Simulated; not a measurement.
The system is NbRu3.

```
Ru Nb
1.0
     2.77506    0.00000    0.00000
    -1.38753    2.40327    0.00000
     0.00000    0.00000    9.01327
Ru Nb
3 1
Direct
  0.33333 0.66667 0.23509
  0.33333 0.66667 0.76491
  0.00000 0.00000 0.00000
  0.00000 0.00000 0.50000
```

The cell comes from a database or a generator and needn't be the stable form of this composition.

| Property | Result |
| --- | --- |
| Program | unnamed code |
| Task | single point |
| Functional | PBEsol |
| Potentials or basis | all-electron LAPW, scalar-relativistic |
| Cutoff | 279 eV (chosen from the basis error) |
| Basis error allowed | 0.001 eV/atom |
| k mesh | 11 × 11 × 3 |
| Occupations | fermi-dirac, width 0.05 eV |
| Spin | no spin polarisation |

On this cell: pressure -12.3 GPa; largest force 0.281 eV/Å; band gap on the k mesh none (metal or under the smearing width).

The same run follows on a disturbed copy (atoms moved at random, drawn with an rms of 0.05 Å):

```
CELL_PARAMETERS angstrom
2.77506 0.00000 0.00000
-1.38753 2.40327 0.00000
0.00000 0.00000 9.01327
ATOMIC_POSITIONS crystal
Ru 0.34288 0.66549 0.23918
Ru 0.34413 0.66355 0.76625
Ru 0.00509 0.00377 0.00490
Nb 0.01539 0.00144 0.49941
```

Problem. What does the disturbed cell give?

Solution. The energy (extrapolated to zero smearing) moves by +5.3 meV/atom; pressure -12.4 GPa; largest force 0.431 eV/Å; band gap on the k mesh none (metal or under the smearing width).

Forces on the atoms (eV/Å):
```
Ru  -0.077  0.055 -0.420
Ru  -0.086  0.064  0.413
Ru   0.176 -0.110 -0.371
Nb  -0.013 -0.009  0.378
```

Stress tensor (GPa, compression positive):
```
-12.43   0.12   0.05
  0.12 -12.21  -0.05
  0.05  -0.05 -12.58
```

Timing: of two timed runs behind this (PBEsol single point; inputs of 4 atoms), the shorter took 63 s of wall time and the longer 6.9 min, on 2 threads of Arm Neoverse V1. Launch command: `dft run input.yaml --threads 2 --pin off --max-ram 8192MiB --backend cpu --events-out ev --progress --plain --runs-dir out`. The hosts were shared, and the program was a development build.
